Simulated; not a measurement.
## KB₆H₆ — field gradients at the nuclei

The cell is a Materials Project structure (computed, not necessarily an observed phase).

Space group Fm-3 (No. 202); a = 10.5376 Å.

| site | Wyckoff | site symmetry | x | y | z |
| --- | --- | --- | --- | --- | --- |
| K | 8c | 23. | 0.7500 | 0.2500 | 0.7500 |
| B | 48h | m.. | 0.4162 | 0.8634 | 0.5000 |
| H | 48h | m.. | 0.6416 | 0.7655 | 0.5000 |

One atom of each set is listed; the run and its k-mesh use a cell of 26 atoms with edges of 7.45, 7.45, 7.45 Å.

Level of theory: DFT, PBE, plane waves and PAW, scalar-relativistic, 420 eV cutoff, Γ-centred 5×5×5 k-points, Fermi–Dirac smearing 0.05 eV.

C_Q = eQV_zz/h, which is 24.18 MHz for Q = 1 b and V_zz = 10²¹ V/m²; η = (V_xx − V_yy)/V_zz.

41K: I = 3/2, Q = 73.40 mb; ¹¹B: I = 3/2, Q = 40.59 mb; 2H: I = 1, Q = 2.858 mb. Nuclear quadrupole moments: year-2017 set (Pyykkö).

```json
{"site": "K", "atoms": "2", "first shell": "12 H at 2.88 Å", "V_zz (10²¹ V/m²)": "0.00", "η": "–", "C_Q (MHz)": "0"}
{"site": "B", "atoms": "12", "first shell": "1 H at 1.20 Å, 5 B at 1.77–1.78 Å", "V_zz (10²¹ V/m²)": "-0.75", "η": "0.10", "C_Q (MHz)": "-0.740"}
{"site": "H", "atoms": "12", "first shell": "1 B at 1.20 Å", "V_zz (10²¹ V/m²)": "1.97", "η": "0.06", "C_Q (MHz)": "0.136"}
```

K sits on a cubic site, where every gradient vanishes. At B V_zz points along its shortest bond, to H (within 2°). At H V_zz points along its bond to B (within 1°).

Run time: the run behind this (26 atoms in its input) took 17 s of wall time on one thread of Arm Neoverse V2. The command was `dft run input.yaml --threads 1 --pin off --max-ram 2560MiB --backend cpu --events-out ev --progress --plain --runs-dir out`. The host was shared, so the time is rough. The program was a development build.
